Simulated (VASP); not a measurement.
Be3N2:

```
CELL_PARAMETERS angstrom
2.83895 0.00000 0.00000
-1.41947 2.45860 0.00000
0.00000 0.00000 9.71705
ATOMIC_POSITIONS crystal
Be 0.33333 0.66667 0.07824
Be 0.66667 0.33333 0.57824
Be 0.66667 0.33333 0.92176
Be 0.33333 0.66667 0.42176
Be 0.00000 0.00000 0.25000
Be 0.00000 0.00000 0.75000
N 0.00000 0.00000 0.00000
N 0.00000 0.00000 0.50000
N 0.33333 0.66667 0.25000
N 0.66667 0.33333 0.75000
```

The cell comes from a database or a generator and needn't be the stable form of this composition.

Base run:

```yaml
Program: VASP 6.6.1
Functional: TB-mBJ
Potentials_or_basis: VASP PAW PBE potentials, release 64 (Be, N)
Cutoff: 520 eV
k_mesh: 9 × 9 × 2
Occupations: gaussian, width 0.02 eV
Spin: no spin polarisation
```

Its results: band gap on the k mesh 5.05 eV, indirect (least direct gap 6.31 eV).

**Question.** The run is repeated on the same cell with these changes: functional from TB-mBJ to r2SCAN. What comes out?

**Answer.** Band gap on the k mesh 4.22 eV, indirect (least direct gap 5.56 eV).

Caveats: the mesh misses the band edges, which the band path finds closer together.

Wall time of the runs with 10 atoms in the input: TB-mBJ band structure, 4.6 min; r2SCAN band structure, 5.7 min. They ran on one MPI rank of Intel Xeon 6975P-C (Granite Rapids). Launch command: `mpirun -np 1 vasp_std > vasp.out`. This isn't a like-for-like benchmark. The hosts were shared, so the times are rough.
